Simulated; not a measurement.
EuZn2Sb2:

```
Eu Sb Zn
1.0
     4.51087    0.00000    0.00000
    -2.25543    3.90652    0.00000
     0.00000    0.00000    7.52255
Eu Sb Zn
1 2 2
Direct
  0.00000 0.00000 0.00000
  0.33333 0.66667 0.26743
  0.66667 0.33333 0.73257
  0.33333 0.66667 0.63850
  0.66667 0.33333 0.36150
```

The cell is a database's computed one.

Base run:

- Program: an electronic-structure code
- Functional: RPBE
- Potentials or basis: built-in PAW
- Cutoff: 420 eV (not typed: the program's choice for these potentials)
- k mesh: 7 × 7 × 4
- Occupations: fermi-dirac, width 0.05 eV
- Spin: collinear spin, ferromagnetic start
- Starting moments: [7.0, 0.0, 0.0, 0.0, 0.0] μB

Its results: band gap on the k mesh none (metal or under the smearing width); pressure 2.7 GPa; net moment 6.95 μB per cell; site moments Eu +6.84; Sb -0.02; Zn -0.00 μB; largest force 0.212 eV/Å.

**Question.** The run is repeated on the same cell with these changes: functional from RPBE to revPBE. What comes out?

**Answer.** Band gap on the k mesh none (metal or under the smearing width); pressure 2.2 GPa; net moment 6.95 μB per cell; site moments Eu +6.83; Sb -0.02; Zn -0.00 μB; largest force 0.200 eV/Å.

Caveats: spin-orbit coupling is left out, which moves the levels of the heavy elements; a cell with one magnetic atom can't hold antiferromagnetic order, which such compounds often take; without U or exact exchange the f levels are misplaced, which can close gaps and shift moments and volumes; the PAW data sets come from PBE, with cores solved anew for the run's functional, which leaves a small shift of forces and pressure.

Wall time of the runs with 5 atoms in the input: RPBE band structure, 44 s; revPBE band structure, 49 s. They ran on 2 threads of Intel Xeon Platinum 8488C (Sapphire Rapids). Launch command: `dft run input.yaml --threads 2 --pin off --max-ram 5632MiB --backend cpu --events-out ev --progress --plain --runs-dir out`. Each time covers all that its run computed. The hosts were shared, so the times are rough. The program was a development build.
